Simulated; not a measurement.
The system is SnSe2.

```
CELL_PARAMETERS angstrom
3.81100 0.00000 0.00000
-1.90550 3.30042 0.00000
0.00000 0.00000 6.13600
ATOMIC_POSITIONS crystal
Sn 0.00000 0.00000 0.00000
Se 0.66667 0.33333 0.75100
Se 0.33333 0.66667 0.24900
```

Base run:

| Property | Result |
| --- | --- |
| Program | unnamed code |
| Functional | PBEsol |
| Potentials or basis | all-electron LAPW, scalar-relativistic |
| Cutoff | 239 eV |
| Density cutoff | 957 eV |
| Basis error allowed | 0.002 eV/atom |
| k mesh | 8 × 8 × 5 |
| Occupations | fermi-dirac, width 0.05 eV |
| Spin | no spin polarisation |

Its results: band gap on the k mesh 0.74 eV, indirect (least direct gap 1.01 eV); pressure 2.5 GPa; largest force 0.598 eV/Å.

Q: The run is repeated on the same cell with these changes: functional from PBEsol to r2SCAN. What comes out?

A: Band gap on the k mesh 1.10 eV, indirect (least direct gap 1.55 eV); pressure 3.6 GPa; largest force 0.517 eV/Å.

r2SCAN gives the wider gap, since meta-GGAs in the generalised Kohn-Sham scheme recover part of the derivative discontinuity.

Caveats: spin-orbit coupling is left out, which moves the levels of the heavy elements; this functional lacks dispersion, which binds the layers, so the pressure and a relaxed spacing across them are unreliable (some runs).

Not every run made on this cell is shown here.

Wall time of the runs with 3 atoms in the input: PBEsol band structure, 34 s; r2SCAN band structure, 44 s. They ran on 2 threads of AMD EPYC 7R43 (Zen 3). Launch command: `dft run input.yaml --threads 2 --pin off --max-ram 6144MiB --backend cpu --events-out ev --progress --plain --runs-dir out`. Each time covers all that its run computed. The hosts were shared, so the times are rough. The program was a development build.
